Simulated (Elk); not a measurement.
What a change of settings does: Ga$_{2}$Pt

First run: DFT, PBE, all-electron APW+lo, Dirac cores, scalar-relativistic bands (Elk 11.2.3 with local patches).

Command: `OMP_NUM_THREADS=1 elk` It took 51 s on 1 thread of Intel(R) Xeon(R) Platinum 8259CL CPU @ 2.50GHz (Skylake/Cascade Lake) (shared host), peak memory 0.08 GiB.

```
tasks
  0
  10

xctype
  20

rgkmax
  7.0

gmaxvr
  12.0

lmaxapw
  8

lmaxo
  6

lmaxi
  3

nrmtscf
  1.5

nempty
  10

epspot
  1e-06

epsengy
  1e-05

maxscl
  120

lradstp
  4

swidth
  0.003

sppath
  './'

avec
  0.00000000000 5.58508556133 5.58508556133
  5.58508556133 0.00000000000 5.58508556133
  5.58508556133 5.58508556133 0.00000000000

atoms
  2
  'Ga.in'
  2
  0.250000000000 0.250000000000 0.250000000000   0.000 0.000 0.000
  0.750000000000 0.750000000000 0.750000000000   0.000 0.000 0.000
  'Pt.in'
  1
  0.000000000000 0.000000000000 0.000000000000   0.000 0.000 0.000

ngridk
  8 8 8

wplot
  150 100 1
  -0.45 0.75
```

The cell is entry 9009033 of the Crystallography Open Database, unrelaxed.

It converges in 17 loops, with a charge error of 0.0078 e.

The input is then changed:

```diff
# blocks are written on one line here
-tasks: 0 | 10
-xctype: 20
+tasks: 0
+xctype: 21
-wplot: 150 100 1 | -0.45 0.75
```

Predict the outcome of the changed run.

It converges in 16 loops, with a charge error of 0.0078 e. More than one line changes, and not each need have an effect.
